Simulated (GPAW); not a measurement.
# BaTiO3 (Pm-3m) in GPAW: further runs, part 2 of 2

GPAW 26.7.0.

## 3. Relaxation of cell and atoms, PBEsol, target pressure 2 GPa, at which the enthalpy is minimised

File run.py:

```python
from ase import Atoms
from ase.filters import FrechetCellFilter
from ase.io import write
from ase.optimize import BFGS
from ase.units import GPa
from gpaw import GPAW, PW, setup_paths

setup_paths.insert(0, '.')

atoms = Atoms(['Ba', 'Ti', 'O', 'O', 'O'],
              cell=[[4.006, 0.0, 0.0],
                    [0.0, 4.006, 0.0],
                    [0.0, 0.0, 4.006]],
              scaled_positions=[[0.5, 0.5, 0.5],
                                [0.0, 0.0, 0.0],
                                [0.0, 0.0, 0.5],
                                [0.0, 0.5, 0.0],
                                [0.5, 0.0, 0.0]],
              pbc=True)

calc = GPAW(mode=PW(800),
            xc='PBEsol',
            kpts={'size': (6, 6, 6), 'gamma': True},
            occupations={'name': 'fermi-dirac', 'width': 0.05},
            nbands=36,
            convergence={'density': 1e-05, 'forces': 0.0001},
            maxiter=150,
            txt='gpaw.txt')
atoms.calc = calc
opt = BFGS(FrechetCellFilter(atoms, scalar_pressure=2 * GPa), trajectory='relax.traj', logfile='-')
done = opt.run(fmax=0.02, steps=60)
calc.write('gs.gpw')
write('result.traj', atoms)
print('Converged:', done)
print('Cell:', atoms.cell.cellpar().round(4))
print('Volume:', round(atoms.get_volume(), 4))
print(atoms.get_scaled_positions().round(5))
```

Potentials or basis: PAW data sets generated in the run's folder for this functional, pw.

Launch:

```bash
$ gpaw-setup -f PBEsol Ba O Ti
$ OMP_NUM_THREADS=1 python run.py
```

gpaw.txt:

```text
__  _  _
 | _ |_)|_||  |
 |__||  | ||/\| - 26.7.0

Input parameters:
  mode=PW(ecut=800.0),
  convergence={'density': 1e-05, 'forces': 0.0001},
  kpts=MonkhorstPack(size=(6, 6, 6), gamma=True),
  maxiter=150,
  nbands=36,
  occupations=Occupations(name='fermi-dirac', width=0.05),
  xc=XC(name='PBEsol')

Diagonalizing LCAO Hamiltonian
Converting LCAO to pw mode
   .---------.
  /|         |
 * |         |
 | |   Ba    |
 O |         |
 | .---------.
 |/         /
 Ti---O----*

Atoms  # Å, Bohr magnetons
|   | symbol |        x |        y |        z |    initial magnetic moments |
|---|--------|----------|----------|----------|-----------------------------|
| 0 |     Ba | 2.003000 | 2.003000 | 2.003000 | ( 0.0000,  0.0000,  0.0000) |
| 1 |     Ti | 0.000000 | 0.000000 | 0.000000 | ( 0.0000,  0.0000,  0.0000) |
| 2 |      O | 0.000000 | 0.000000 | 2.003000 | ( 0.0000,  0.0000,  0.0000) |
| 3 |      O | 0.000000 | 2.003000 | 0.000000 | ( 0.0000,  0.0000,  0.0000) |
| 4 |      O | 2.003000 | 0.000000 | 0.000000 | ( 0.0000,  0.0000,  0.0000) |

Unit cell  # Å
| periodic |        x |        y |        z |  lengths |    angles |
|----------|----------|----------|----------|----------|-----------|
|      yes | 4.006000 | 0.000000 | 0.000000 | 4.006000 | 90.000000 |
|      yes | 0.000000 | 4.006000 | 0.000000 | 4.006000 | 90.000000 |
|      yes | 0.000000 | 0.000000 | 4.006000 | 4.006000 | 90.000000 |

Number of symmetries: 48
Symmetry operations  # r_c * U_cc + t_c -> r_c
|    | kind |            matrix            |
|----|------|------------------------------|
|  0 |  E   |  1, 0, 0,  0, 1, 0,  0, 0, 1 |
|  1 |  σ   |  1, 0, 0,  0, 1, 0,  0, 0,-1 |
|  2 |  σ   |  1, 0, 0,  0, 0, 1,  0, 1, 0 |
|  3 |  C4  |  1, 0, 0,  0, 0, 1,  0,-1, 0 |
|  4 |  C4  |  1, 0, 0,  0, 0,-1,  0, 1, 0 |
|  5 |  σ   |  1, 0, 0,  0, 0,-1,  0,-1, 0 |
|  6 |  σ   |  1, 0, 0,  0,-1, 0,  0, 0, 1 |
|  7 |  C2  |  1, 0, 0,  0,-1, 0,  0, 0,-1 |
|  8 |  σ   |  0, 1, 0,  1, 0, 0,  0, 0, 1 |
[... 269 lines left out ...]
Forces  # eV/Ang
|        x |        y |        z |
|----------|----------|----------|
| -0.00000 | -0.00000 |  0.00000 |  # Ba   0
[... 34 lines left out ...]
|----|------|------------------------------|
|  0 |  E   |  1, 0, 0,  0, 1, 0,  0, 0, 1 |
|  1 |  σ   |  1, 0, 0,  0, 1, 0,  0, 0,-1 |
|  2 |  σ   |  1, 0, 0,  0, 0, 1,  0, 1, 0 |
|  3 |  C4  |  1, 0, 0,  0, 0, 1,  0,-1, 0 |
|  4 |  C4  |  1, 0, 0,  0, 0,-1,  0, 1, 0 |
|  5 |  σ   |  1, 0, 0,  0, 0,-1,  0,-1, 0 |
|  6 |  σ   |  1, 0, 0,  0,-1, 0,  0, 0, 1 |
|  7 |  C2  |  1, 0, 0,  0,-1, 0,  0, 0,-1 |
|  8 |  σ   |  0, 1, 0,  1, 0, 0,  0, 0, 1 |
[... 253 lines left out ...]
Gap: 1.738 eV
Transition (v -> c):
  (s=0, k=19, n=19, [0.50, 0.50, 0.50]) -> (s=0, k=0, n=20, [0.00, 0.00, 0.00])
Direct/indirect transitions are different
Direct gap: 1.871 eV
Transition at: (s=0, k=0, n=19, [0.00, 0.00, 0.00])

Stress tensor  # eV/Ang^3
|         x |         y |        z |
|-----------|-----------|----------|
|  0.015915 | -0.000000 | 0.000000 |
| -0.000000 |  0.015915 | 0.000000 |
|  0.000000 |  0.000000 | 0.015915 |

Forces  # eV/Ang
|        x |        y |        z |
|----------|----------|----------|
| -0.00000 | -0.00000 | -0.00000 |  # Ba   0
|  0.00000 |  0.00000 |  0.00000 |  # Ti   1
|  0.00000 |  0.00000 |  0.00000 |  # O    2
| -0.00000 |  0.00000 |  0.00000 |  # O    3
|  0.00000 | -0.00000 | -0.00000 |  # O    4

Interpolating wave functions to new cell

              Ba
       O
         O
       Ti   O

Atoms  # Å, Bohr magnetons
|   | symbol |         x |        y |         z |    initial magnetic moments |
|---|--------|-----------|----------|-----------|-----------------------------|
| 0 |     Ba |  1.983114 | 1.983114 |  1.983114 | ( 0.0000,  0.0000,  0.0000) |
| 1 |     Ti |  0.000000 | 0.000000 | -0.000000 | ( 0.0000,  0.0000,  0.0000) |
| 2 |      O | -0.000000 | 0.000000 |  1.983114 | ( 0.0000,  0.0000,  0.0000) |
| 3 |      O |  0.000000 | 1.983114 | -0.000000 | ( 0.0000,  0.0000,  0.0000) |
| 4 |      O |  1.983114 | 0.000000 | -0.000000 | ( 0.0000,  0.0000,  0.0000) |

Unit cell  # Å
| periodic |         x |        y |         z |  lengths |    angles |
|----------|-----------|----------|-----------|----------|-----------|
|      yes |  3.966229 | 0.000000 | -0.000000 | 3.966229 | 90.000000 |
|      yes |  0.000000 | 3.966229 | -0.000000 | 3.966229 | 90.000000 |
|      yes | -0.000000 | 0.000000 |  3.966229 | 3.966229 | 90.000000 |

Number of symmetries: 48
Symmetry operations  # r_c * U_cc + t_c -> r_c
|    | kind |            matrix            |
|----|------|------------------------------|
|  0 |  E   |  1, 0, 0,  0, 1, 0,  0, 0, 1 |
|  1 |  σ   |  1, 0, 0,  0, 1, 0,  0, 0,-1 |
|  2 |  σ   |  1, 0, 0,  0, 0, 1,  0, 1, 0 |
|  3 |  C4  |  1, 0, 0,  0, 0, 1,  0,-1, 0 |
|  4 |  C4  |  1, 0, 0,  0, 0,-1,  0, 1, 0 |
|  5 |  σ   |  1, 0, 0,  0, 0,-1,  0,-1, 0 |
|  6 |  σ   |  1, 0, 0,  0,-1, 0,  0, 0, 1 |
|  7 |  C2  |  1, 0, 0,  0,-1, 0,  0, 0,-1 |
|  8 |  σ   |  0, 1, 0,  1, 0, 0,  0, 0, 1 |
[... 254 lines left out ...]
Gap: 1.790 eV
Transition (v -> c):
  (s=0, k=19, n=19, [0.50, 0.50, 0.50]) -> (s=0, k=0, n=20, [0.00, 0.00, 0.00])
Direct/indirect transitions are different
Direct gap: 1.895 eV
Transition at: (s=0, k=0, n=19, [0.00, 0.00, 0.00])

Stress tensor  # eV/Ang^3
|         x |         y |         z |
|-----------|-----------|-----------|
| -0.013546 |  0.000000 |  0.000000 |
|  0.000000 | -0.013546 |  0.000000 |
|  0.000000 |  0.000000 | -0.013546 |

Forces  # eV/Ang
|        x |        y |        z |
|----------|----------|----------|
| -0.00000 |  0.00000 | -0.00000 |  # Ba   0
| -0.00000 | -0.00000 |  0.00000 |  # Ti   1
|  0.00000 |  0.00000 | -0.00000 |  # O    2
|  0.00000 | -0.00000 |  0.00000 |  # O    3
| -0.00000 |  0.00000 |  0.00000 |  # O    4

# Writing to gs.gpw (mode='')
```

Results:

```
Free energy                                            : -41.4834 eV
Relaxed volume                                         : 12.48 Å³/atom
Relaxed cell                                           : a = 3.966 Å, b = 3.966 Å, c = 3.966 Å, α = 90.00°, β = 90.00°, γ = 90.00°
Space group after relaxing (to 0.05 Å)                 : Pm-3m (No. 221)
Energy change on relaxing (the enthalpy is what falls) : -0.8 meV/atom
Ionic steps                                            : 3
Pressure after relaxing                                : 2.2 GPa
Band gap on the k mesh                                 : 1.79 eV, indirect (least direct gap 1.89 eV)
```

Step by step:
```tsv
step	energy change (eV)	largest force (eV/Å)	pressure (GPa)	volume (Å³)
1	0.0000	0.0000	-3.14	64.29
2	-0.0038	0.0000	-2.55	64.06
3	-0.0039	0.0000	2.17	62.39
```

Final structure:
```cif
data_structure
_symmetry_space_group_name_H-M 'P 1'
_symmetry_Int_Tables_number 1
_cell_length_a 3.9662
_cell_length_b 3.9662
_cell_length_c 3.9662
_cell_angle_alpha 90.000
_cell_angle_beta 90.000
_cell_angle_gamma 90.000
_cell_volume 62.39
loop_
_atom_site_label
_atom_site_type_symbol
_atom_site_fract_x
_atom_site_fract_y
_atom_site_fract_z
_atom_site_occupancy
Ba1 Ba 0.50000 0.50000 0.50000 1
Ti1 Ti 0.00000 0.00000 0.00000 1
O1 O 0.00000 0.00000 0.50000 1
O2 O 0.00000 0.50000 0.00000 1
O3 O 0.50000 0.00000 0.00000 1
```

Caveat: the real-space grid changes only in steps as the cell moves; spin-orbit coupling is left out, which moves the levels of the heavy elements. A k mesh can miss the band edges.

## 4. Relaxation of cell and atoms, PBEsol, target pressure 5 GPa, at which the enthalpy is minimised

Changes to run.py since step 3:

```diff
@@ -29,3 +29,3 @@
 atoms.calc = calc
-opt = BFGS(FrechetCellFilter(atoms, scalar_pressure=2 * GPa), trajectory='relax.traj', logfile='-')
+opt = BFGS(FrechetCellFilter(atoms, scalar_pressure=5 * GPa), trajectory='relax.traj', logfile='-')
 done = opt.run(fmax=0.02, steps=60)
```

Launch:

```bash
$ gpaw-setup -f PBEsol Ba O Ti
$ OMP_NUM_THREADS=1 python run.py
```

It converged, with:

```yaml
Free_energy: -41.4623 eV
Relaxed_volume: 12.30 Å³/atom
Relaxed_cell: a = 3.947 Å, b = 3.947 Å, c = 3.947 Å, α = 90.00°, β = 90.00°, γ = 90.00°
Space_group_after_relaxing_to_0.05_Å: Pm-3m (No. 221)
Energy_change_on_relaxing_the_enthalpy_is_what_falls: +3.5 meV/atom
Ionic_steps: 4
Pressure_after_relaxing: 5.0 GPa
Band_gap_on_the_k_mesh: 1.82 eV, indirect (least direct gap 1.91 eV)
```

The path:
```csv
step,energy change (eV),largest force (eV/Å),pressure (GPa),volume (Å³)
1,0.0000,0.0000,-3.14,64.29
2,-0.0055,0.0000,-2.20,63.93
3,0.0220,0.0000,5.44,61.36
4,0.0173,0.0000,4.98,61.50
```

Final structure:
```
CELL_PARAMETERS angstrom
3.94730 0.00000 0.00000
0.00000 3.94730 0.00000
0.00000 0.00000 3.94730
ATOMIC_POSITIONS crystal
Ba 0.50000 0.50000 0.50000
Ti 0.00000 0.00000 0.00000
O 0.00000 0.00000 0.50000
O 0.00000 0.50000 0.00000
O 0.50000 0.00000 0.00000
```

Levels at points of the mesh, in eV from the valence-band top:
| k point | band 16 | band 17 | band 18 | band 19 | band 20 | band 21 | band 22 | band 23 | band 24 | band 25 |
| --- | --- | --- | --- | --- | --- | --- | --- | --- | --- | --- |
| (0.00, 0.00, 0.00) | -1.19 | -1.19 | -0.09 | -0.09 | -0.09 | 1.82 | 1.82 | 1.82 | 4.28 | 4.28 |
| (0.50, 0.00, 0.00) | -2.02 | -1.90 | -1.90 | -0.70 | -0.70 | 2.00 | 3.74 | 3.74 | 4.29 | 6.41 |
| (0.50, 0.50, 0.00) | -2.88 | -1.71 | -0.84 | -0.84 | -0.09 | 3.75 | 3.75 | 4.18 | 5.19 | 8.05 |
| (0.50, 0.50, 0.50) | -2.37 | -2.37 | 0.00 | 0.00 | 0.00 | 4.48 | 4.48 | 4.48 | 6.86 | 6.86 |

Caveat: the real-space grid changes only in steps as the cell moves; spin-orbit coupling is left out, which moves the levels of the heavy elements.

## 5. The runs side by side

| cell | target pressure | gap on the mesh (eV) | pressure (GPa) |
| --- | --- | --- | --- |
| relaxed | - | 1.77 | 0.1 |
| relaxed to 2 GPa | 2 GPa | 1.79 | 2.2 |
| relaxed to 5 GPa | 5 GPa | 1.82 | 5.0 |

Alike in all rows: task relaxation of cell and atoms; level PBEsol; potentials or basis PAW data sets generated in the run's folder for this functional, pw; no spin polarisation; k mesh 6 × 6 × 6; cutoff (eV) 800; smearing fermi-dirac 0.05 eV.

Caveats: the real-space grid changes only in steps as the cell moves; spin-orbit coupling is left out, which moves the levels of the heavy elements.

Absolute energies hang on the potentials; compare differences alone.
